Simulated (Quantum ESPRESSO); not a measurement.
AgI (Iodargyrite): equation of state with LDA

AgI (Iodargyrite):

```
CELL_PARAMETERS angstrom
4.59000 0.00000 0.00000
-2.29500 3.97506 0.00000
0.00000 0.00000 7.52000
ATOMIC_POSITIONS crystal
I 0.33333 0.66667 0.50000
I 0.66667 0.33333 0.00000
Ag 0.33333 0.66667 0.13000
Ag 0.66667 0.33333 0.63000
```

```
Program                     : Quantum ESPRESSO 7.5
Task                        : equation of state
Functional                  : LDA
Potentials or basis         : GBRV 1.5 LDA
Cutoff                      : 762 eV
Density cutoff              : 6095 eV
k mesh                      : 7 × 7 × 4
Occupations                 : fermi-dirac, width 0.05 eV
Spin                        : no spin polarisation
Form of the LDA correlation : PZ81
Mixing beta                 : 0.5
Most SCF iterations         : 120
SCF threshold               : 8e-10 Ry
```

```json
{"Equilibrium volume": "31.99 Å³/atom (rough: see the caveat)", "Bulk modulus at fixed shape and positions": "41 GPa (rough)"}
```

Energy against volume, from the lowest point:
```tsv
volume (Å³/atom)	energy (meV/atom)
32.243	0.00
32.929	3.10
33.616	9.35
34.302	18.37
34.988	29.79
35.674	43.30
36.360	58.62
```

All runs of the series together: 8.6 min on 2 threads of Arm Neoverse V1 (shared host).

Caveat: the minimum lies near or beyond the end of the volumes run; the cell was scaled at fixed shape and fractional positions, which overstates the stiffness of a crystal with free parameters, most of all of layers and chains. Spin-orbit coupling is left out, which matters for the levels of I.
